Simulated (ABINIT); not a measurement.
Crystal: ZrSeS.

```xyz
3
Lattice="3.7500 0.0000 0.0000 -1.8750 3.2476 0.0000 0.0000 0.0000 6.2348" Properties=species:S:1:pos:R:3 pbc="T T T"
Zr    0.0000    0.0000    0.0780
Se    1.8750    1.0825    4.6972
S     0.0000    2.1651    1.4596
```

The cell comes from a database or a generator and needn't be the stable form of this composition.

Base run:

| Item | Value |
| --- | --- |
| Program | ABINIT 10.8.3 (patched build) |
| Functional | r2SCAN |
| Potentials or basis | JTH PAW PBE v2.0 |
| Cutoff | 653 eV |
| k mesh | 8 × 8 × 5 |
| Occupations | fermi-dirac, width 0.05 eV |
| Spin | no spin polarisation |

Its results: band gap on the k mesh 1.02 eV, indirect (least direct gap 1.59 eV); pressure -0.2 GPa; largest force 0.046 eV/Å.

Task: The run is repeated on the same cell with these changes: functional from r2SCAN to PBEsol; cutoff from 653 eV to 544 eV; fine-grid cutoff from 1251.72 eV to 1088.46 eV. What comes out?

Result: Band gap on the k mesh 0.65 eV, indirect (least direct gap 1.22 eV); pressure -2.5 GPa; largest force 0.174 eV/Å.

Caveats: the PAW data sets were made with another functional, which shifts forces and pressure a little; this functional lacks dispersion, which binds the layers, so the pressure and a relaxed spacing across them are unreliable (some runs).

Wall time of the runs with 3 atoms in the input: PBEsol band structure, 1.8 min; r2SCAN band structure, 5.9 min. They ran on one thread of Intel Xeon Platinum 8488C (Sapphire Rapids). Launch command: `abinit run.abi > log 2>&1`. Each time covers all that its run computed. The hosts were shared with other jobs, which can slow a run.
